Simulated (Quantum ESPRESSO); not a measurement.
# As in Quantum ESPRESSO: the effect of exact exchange

As:

```
As
1.0
     1.88080    1.08588    3.51406
    -1.88080    1.08588    3.51406
     0.00000   -2.17176    3.51406
As
2
Direct
  0.22600 0.22600 0.22600
  0.77400 0.77400 0.77400
```

Alike in all runs:

```yaml
Program: Quantum ESPRESSO 7.5
Task: single point
Functional: PBE0
Potentials_or_basis: SG15 PBE 1.2
Cutoff: 952 eV
Density_cutoff: 3810 eV
k_mesh: 4 × 4 × 4
Occupations: fermi-dirac, width 0.05 eV
Spin: no spin polarisation
```

```csv
exact exchange,gap on the mesh (eV)
0.05,0.26
0.1,0.45
0.15,0.64
0.25,?
0.35,1.25
0.5,1.65
```

Q: What does the run with exact exchange 0.25 give?

A: gap on the mesh 0.97 eV.

Worked out: A parabola through the other rows of the gap on the mesh, of slope 3.15 eV per unit of exact exchange there, gives 0.96 eV, against the run's 0.97.

Caveats: all runs use coarse meshes.

A k mesh can miss the band edges.

Runs at the PBE level aren't shown here.

Time and hardware: 6 timed runs behind this (PBE0 single point; inputs of 2 atoms) took 2 to 4 min of wall time each (median 2.7 min), on 2 MPI ranks of Arm Neoverse V2. Launch command: `OMP_NUM_THREADS=1 mpirun -n 2 pw.x -nk 2 -in pw.in > pw.out`. The hosts were shared with other jobs.
